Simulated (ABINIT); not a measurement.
# TePtSe (P3m1) in ABINIT: single point with PBE

Aim: the single point of TePtSe with PBE.

Everything below comes from runs of ABINIT 10.8.3 (patched build). Logs are shortened: lines on timing, memory, paths and dates and some standing lists are left out, and cuts for length are marked. The log counts tension as positive stress, the text compression.

### 1 Starting point

It takes space group P3m1 (No. 156, trigonal). The conventional cell has a = 3.908 Å, b = 3.908 Å, c = 5.342 Å, α = 90.00°, β = 90.00°, γ = 120.00°. Pt (site symmetry 3m) is surrounded by 3 Se at 2.59 Å and 3 Te at 2.65 Å. Te (site symmetry 3m) has 3 Pt at 2.65 Å as nearest neighbours. Se (site symmetry 3m) is surrounded by 3 Pt at 2.59 Å.

The cell comes from a database or a generator and needn't be the stable form of this composition.

### 2 Single point, PBE

run.abi reads:

```
# Pseudopotentials
pp_dirpath "./"
pseudos "Pt.upf, Te.upf, Se.upf"

# Structure
acell 3.9076674072 3.9076674072 5.34241448 Angstrom
rprim
     1.0000000000     0.0000000000     0.0000000000
    -0.5000000000     0.8660254038     0.0000000000
     0.0000000000     0.0000000000     1.0000000000
ntypat 3
znucl 78 52 34
natom 3
typat 1 2 3
xred
     0.3333333333     0.6666666667     0.9924856600
     0.0000000000     0.0000000000     0.2526146700
     0.6666666667     0.3333333333     0.7548986700

# Plane-wave basis
ecut 43.0

# k points
kptopt 1
ngkpt 6 6 4
nshiftk 1
shiftk 0.0 0.0 0.0

# Exchange and correlation
ixc 11

# Bands and occupations
nband 30
occopt 3
tsmear 0.00183747

# SCF cycle
nstep 100
tolvrs 1.0e-10

# Output
iomode 3
prtwf 0
prtden 0
prteig 0
prtebands 0
enunit 1
```

Potentials or basis: PseudoDojo NC SR PBE v0.4.1 standard.

The run is started by

```
$ abinit run.abi > log 2>&1
```

run.abo:

```text
.Version 10.8.3 of ABINIT
 Symmetries : space group P3 m 1 (#156); Bravais hP (primitive hexag.)
================================================================================
 Values of the parameters that define the memory need of the present run
     intxc =       0    ionmov =       0      iscf =       7    lmnmax =       8
     lnmax =       8     mgfft =      60  mpssoang =       4    mqgrid =    3001
     natom =       3  nloc_mem =       1    nspden =       1   nspinor =       1
    nsppol =       1      nsym =       6    n1xccc =    2501    ntypat =       3
    occopt =       3   xclevel =       2
       mpw =        6456          nfft =      121500          nkpt =          24
================================================================================
================================================================================

--------------------------------------------------------------------------------
------------- Echo of variables that govern the present computation ------------
--------------------------------------------------------------------------------
 -outvars: echo values of preprocessed input variables --------
            acell      7.3844211907E+00  7.3844211907E+00  1.0095700218E+01 Bohr
              amu      1.95080000E+02  1.27600000E+02  7.89600000E+01
             ecut      4.30000000E+01 Hartree
           enunit           1
              ixc          11
         kptrlatt        6    0    0      0    6    0      0    0    4
          kptrlen      4.03828009E+01
            natom           3
            nband          30
            ngfft          45      45      60
             nkpt          24
            nstep         100
             nsym           6
           ntypat           3
           occopt           3
           prtden           0
        prtebands           0
           prteig           0
            prtwf           0
            rprim      1.0000000000E+00  0.0000000000E+00  0.0000000000E+00
                      -5.0000000000E-01  8.6602540380E-01  0.0000000000E+00
                       0.0000000000E+00  0.0000000000E+00  1.0000000000E+00
          spgroup         156
           tolvrs      1.00000000E-10
           tsmear      1.83747000E-03 Hartree
            typat      1  2  3
           xangst     -1.9538363500E-10  2.2560928296E+00  5.3022697612E+00
                      -1.9538338653E-10  1.1280465081E-10  1.3495722709E+00
                       1.9538337034E+00  1.1280464149E+00  4.0329815855E+00
            xcart     -3.6922155964E-10  4.2633975626E+00  1.0019837694E+01
                      -3.6922109009E-10  2.1316989576E-10  2.5503219791E+00
                       3.6922105950E+00  2.1316987814E+00  7.6212306675E+00
             xred      3.3333333330E-01  6.6666666670E-01  9.9248566000E-01
                      -3.3333336091E-11  3.3333336091E-11  2.5261467000E-01
                       6.6666666663E-01  3.3333333337E-01  7.5489867000E-01
            znucl       78.00000   52.00000   34.00000

================================================================================

 chkinp: Checking input parameters for consistency.

================================================================================
== DATASET  1 ==================================================================

--- !DatasetInfo
iteration_state: {dtset: 1, }
dimensions: {natom: 3, nkpt: 24, mband: 30, nsppol: 1, nspinor: 1, nspden: 1, mpw: 6456, }
cutoff_energies: {ecut:  43.0, pawecutdg:  -1.0, }
electrons: {nelect:   5.00000000E+01, charge:   0.00000000E+00, occopt:   3.00000000E+00, tsmear:   1.83747000E-03, }
meta: {optdriver: 0, ionmov: 0, optcell: 0, iscf: 7, paral_kgb: 0, }
...

 Exchange-correlation functional for the present dataset will be:
  GGA: Perdew-Burke-Ernzerhof functional - ixc=11
  J.P.Perdew, K.Burke, M.Ernzerhof, PRL 77, 3865 (1996)

 Real(R)+Recip(G) space primitive vectors, cartesian coordinates (Bohr,Bohr^-1):
 R(1)=  7.3844212  0.0000000  0.0000000  G(1)=  0.1354202  0.0781849  0.0000000
 R(2)= -3.6922106  6.3950963  0.0000000  G(2)=  0.0000000  0.1563698  0.0000000
 R(3)=  0.0000000  0.0000000 10.0957002  G(3)=  0.0000000  0.0000000  0.0990521
 Unit cell volume ucvol=  4.7676020E+02 bohr^3
 Angles (23,13,12)=  9.00000000E+01  9.00000000E+01  1.20000000E+02 degrees

 getcut: wavevector=  0.0000  0.0000  0.0000  ngfft=  45  45  60
         ecut(hartree)=     43.000   => boxcut(ratio)=   2.01333

--- Pseudopotential description ------------------------------------------------
- pspini: atom type   1  psp file is ./Pt.upf
12 -101130 3 -1 1374                          pspcod,pspxc,lmax,lloc,mmax
     nproj     2     2     2     2

- pspini: atom type   2  psp file is ./Te.upf
12 -101130 2 -1 1294                          pspcod,pspxc,lmax,lloc,mmax
     nproj     2     2     2     0

- pspini: atom type   3  psp file is ./Se.upf
12 -101130 2 -1 1214                          pspcod,pspxc,lmax,lloc,mmax
     nproj     2     2     2     0

   4.63996962E+03                                ecore*ucvol(ha*bohr**3)
--------------------------------------------------------------------------------

================================================================================

--- !BeginCycle
iteration_state: {dtset: 1, }
solver: {iscf: 7, nstep: 100, nline: 4, wfoptalg: 0, }
tolerances: {tolvrs: 1.00E-10, }
...

     iter   Etot(hartree)      deltaE(h)  residm     vres2
 ETOT  1  -355.61330836367    -3.556E+02 1.291E+00 1.787E+03
 ETOT  2  -356.05536392527    -4.421E-01 2.600E-02 6.226E+03
 ETOT  3  -356.68906402271    -6.337E-01 6.967E-03 3.901E+02
 ETOT  4  -356.71454616843    -2.548E-02 1.219E-02 1.304E+02
 ETOT  5  -356.72575623332    -1.121E-02 4.471E-03 1.001E+01
 ETOT  6  -356.72670384093    -9.476E-04 3.572E-03 3.313E-01
 ETOT  7  -356.72673262354    -2.878E-05 1.176E-03 6.480E-03
 ETOT  8  -356.72673229692     3.266E-07 1.606E-03 1.267E-02
 ETOT  9  -356.72673336345    -1.067E-06 1.331E-03 8.959E-04
 ETOT 10  -356.72673344351    -8.006E-08 1.278E-03 9.517E-06
 ETOT 11  -356.72673344426    -7.543E-10 7.794E-04 5.776E-08
 ETOT 12  -356.72673344426    -1.592E-12 5.874E-04 4.541E-09
 ETOT 13  -356.72673344427    -7.446E-12 3.097E-04 7.777E-10
 ETOT 14  -356.72673344427     2.558E-12 2.104E-04 3.187E-11

 At SCF step   14       vres2   =  3.19E-11 < tolvrs=  1.00E-10 =>converged.

 Cartesian components of stress tensor (hartree/bohr^3)
  sigma(1 1)= -9.35587441E-05  sigma(3 2)=  0.00000000E+00
  sigma(2 2)= -9.35587448E-05  sigma(3 1)=  0.00000000E+00
  sigma(3 3)= -3.95058714E-05  sigma(2 1)=  0.00000000E+00

--- !ResultsGS
iteration_state: {dtset: 1, }
comment   : Summary of ground state results
lattice_vectors:
- [  7.3844212,   0.0000000,   0.0000000, ]
- [ -3.6922106,   6.3950963,   0.0000000, ]
- [  0.0000000,   0.0000000,  10.0957002, ]
lattice_lengths: [   7.38442,    7.38442,   10.09570, ]
lattice_angles: [ 90.000,  90.000, 120.000, ] # degrees, (23, 13, 12)
lattice_volume:   4.7676020E+02
convergence: {deltae:  2.558E-12, res2:  3.187E-11, residm:  2.104E-04, diffor: null, }
etotal    :  -3.56726733E+02
entropy   :   0.00000000E+00
fermie    :   2.82777723E-01
cartesian_stress_tensor: # hartree/bohr^3
- [ -9.35587441E-05,   0.00000000E+00,   0.00000000E+00, ]
- [  0.00000000E+00,  -9.35587448E-05,   0.00000000E+00, ]
- [  0.00000000E+00,   0.00000000E+00,  -3.95058714E-05, ]
pressure_GPa:   2.2225E+00
xred      :
- [  3.3333E-01,   6.6667E-01,   9.9249E-01, Pt]
- [ -3.3333E-11,   3.3333E-11,   2.5261E-01, Te]
- [  6.6667E-01,   3.3333E-01,   7.5490E-01, Se]
cartesian_forces: # hartree/bohr
- [  9.72369679E-29,  -8.42096844E-28,  -3.66414527E-03, ]
- [  8.26514227E-28,  -4.21048422E-28,   6.89981940E-03, ]
- [ -9.23751195E-28,   1.26314527E-27,  -3.23567413E-03, ]
force_length_stats: {min:   3.23567413E-03, max:   6.89981940E-03, mean:   4.59987960E-03, }
...

 Integrated electronic density in atomic spheres:
 ------------------------------------------------
 Atom  Sphere_radius  Integrated_density
    1        2.00000         14.48494659
    2        2.00000         11.91032246
    3        2.00000         13.18160056
================================================================================

 ----iterations are completed or convergence reached----

 Mean square residual over all n,k,spin=   10.578E-07; max=  21.044E-05
 reduced coordinates (array xred) for    3 atoms
       0.333333333300      0.666666666700      0.992485660000
      -0.000000000033      0.000000000033      0.252614670000
       0.666666666633      0.333333333367      0.754898670000
 rms dE/dt=  2.8456E-02; max dE/dt=  3.6986E-02; dE/dt below (all hartree)
    1       0.000000000000      0.000000000000      0.036986435475
    2      -0.000000000000      0.000000000000     -0.069664184949
    3       0.000000000000     -0.000000000000      0.032660719273

 cartesian coordinates (angstrom) at end:
    1     -0.00000000019538     2.25609282960379     5.30226976117636
    2     -0.00000000019538     0.00000000011280     1.34957227086842
    3      1.95383370340462     1.12804641485830     4.03298158554074

 cartesian forces (hartree/bohr) at end:
    1      0.00000000000000    -0.00000000000000    -0.00366414527063
    2      0.00000000000000    -0.00000000000000     0.00689981939929
    3     -0.00000000000000     0.00000000000000    -0.00323567412866
 frms,max,avg= 2.8186493E-03 6.8998194E-03   0.000E+00  0.000E+00  5.623E-07 h/b

 cartesian forces (eV/Angstrom) at end:
    1      0.00000000000000    -0.00000000000000    -0.18841792547724
    2      0.00000000000000    -0.00000000000000     0.35480297896534
    3     -0.00000000000000     0.00000000000000    -0.16638505348810
 frms,max,avg= 1.4494078E-01 3.5480298E-01   0.000E+00  0.000E+00  2.891E-05 e/A
 length scales=  7.384421190744  7.384421190744 10.095700218284 bohr
              =  3.907667407200  3.907667407200  5.342414480000 angstroms
 Fermi (or HOMO) energy (eV) =   7.69477   Average Vxc (eV)= -11.05688
 Eigenvalues (   eV  ) for nkpt=  24  k points:
 kpt#   1, nband= 30, wtk=  0.00694, kpt=  0.0000  0.0000  0.0000 (reduced coord)
 -91.68436  -45.84930  -45.84930  -45.78318  -40.70182  -40.70182  -40.69831  -40.69831
 -40.69749  -29.96903  -29.96903  -29.94656  -29.94656  -29.93954   -6.96228   -4.05593
   1.04630    1.85261    1.85261    3.92878    3.92878    5.09162    6.90907    6.90907
   8.36608    9.09621    9.09621   10.73835   12.06294   14.26930
 prteigrs : prtvol=0 or 1, do not print more k-points.

--- !EnergyTerms
iteration_state     : {dtset: 1, }
comment             : Components of total free energy in Hartree
kinetic             :  1.72756821762526E+02
hartree             :  9.40808529951066E+01
xc                  : -7.26339052232007E+01
Ewald energy        : -2.07825208904240E+02
psp_core            :  9.73229218852623E+00
local_psp           : -2.78150512365038E+02
non_local_psp       : -7.46868228061346E+01
internal            : -3.56726482352454E+02
'-kT*entropy'       : -2.51091814048133E-04
total_energy        : -3.56726733444269E+02
total_energy_eV     : -9.70702892801910E+03
band_energy         : -4.10449680927588E+01
...

 Cartesian components of stress tensor (hartree/bohr^3)
  sigma(1 1)= -9.35587441E-05  sigma(3 2)=  0.00000000E+00
  sigma(2 2)= -9.35587448E-05  sigma(3 1)=  0.00000000E+00
  sigma(3 3)= -3.95058714E-05  sigma(2 1)=  0.00000000E+00

-Cartesian components of stress tensor (GPa)         [Pressure=  2.2225E+00 GPa]
- sigma(1 1)= -2.75259328E+00  sigma(3 2)=  0.00000000E+00
- sigma(2 2)= -2.75259330E+00  sigma(3 1)=  0.00000000E+00
- sigma(3 3)= -1.16230286E+00  sigma(2 1)=  0.00000000E+00

== END DATASET(S) ==============================================================
================================================================================

 -outvars: echo values of variables after computation  --------
            acell      7.3844211907E+00  7.3844211907E+00  1.0095700218E+01 Bohr
           etotal     -3.5672673344E+02
            fcart      9.7236967885E-29 -8.4209684374E-28 -3.6641452706E-03
                       8.2651422702E-28 -4.2104842187E-28  6.8998193993E-03
                      -9.2375119491E-28  1.2631452656E-27 -3.2356741287E-03
            rprim      1.0000000000E+00  0.0000000000E+00  0.0000000000E+00
                      -5.0000000000E-01  8.6602540380E-01  0.0000000000E+00
                       0.0000000000E+00  0.0000000000E+00  1.0000000000E+00
           strten     -9.3558744060E-05 -9.3558744791E-05 -3.9505871361E-05
                       0.0000000000E+00  0.0000000000E+00  0.0000000000E+00
           xangst     -1.9538363500E-10  2.2560928296E+00  5.3022697612E+00
                      -1.9538338653E-10  1.1280465081E-10  1.3495722709E+00
                       1.9538337034E+00  1.1280464149E+00  4.0329815855E+00
             xred      3.3333333330E-01  6.6666666670E-01  9.9248566000E-01
                      -3.3333336091E-11  3.3333336091E-11  2.5261467000E-01
                       6.6666666663E-01  3.3333333337E-01  7.5489867000E-01
 Calculation completed.
```

Run time: 5.8 min. Hardware: 1 thread of Intel Xeon at 2.70GHz, shared host; peak memory 0.16 GiB.

What came out:

```yaml
Free_energy: -9707.0289 eV
Pressure: 2.2 GPa
Largest_force: 0.355 eV/Å
Band_gap_on_the_k_mesh: none (metal or under the smearing width)
Valence_electrons_inside_the_program's_atomic_spheres: Pt 14.48; Te 11.91; Se 13.18
```

Forces on the atoms (eV/Å):
```
Pt   0.000  0.000 -0.188
Te   0.000  0.000  0.355
Se   0.000  0.000 -0.166
```

Stress tensor (GPa, compression positive):
```
2.75 0.00 0.00
0.00 2.75 0.00
0.00 0.00 1.16
```

Levels at points of the mesh, in eV from the Fermi level:
| k point | band 21 | band 22 | band 23 | band 24 | band 25 | band 26 | band 27 | band 28 | band 29 | band 30 |
| --- | --- | --- | --- | --- | --- | --- | --- | --- | --- | --- |
| (0.00, 0.00, 0.00) | -3.77 | -2.60 | -0.79 | -0.79 | 0.67 | 1.40 | 1.40 | 3.04 | 4.37 | 6.57 |
| (0.50, 0.00, 0.00) | -3.47 | -3.40 | -3.23 | -3.18 | -2.86 | 0.41 | 2.19 | 4.06 | 5.43 | 6.25 |
| (0.00, 0.00, 0.50) | -3.79 | -2.68 | -1.63 | -1.19 | -1.19 | 2.18 | 2.18 | 4.41 | 5.90 | 5.99 |
| (0.50, 0.00, 0.50) | -3.39 | -3.37 | -3.15 | -2.55 | -1.16 | 0.85 | 1.32 | 3.85 | 4.50 | 6.51 |

The run has no spin-orbit coupling, so splittings on Pt, Te are missing.
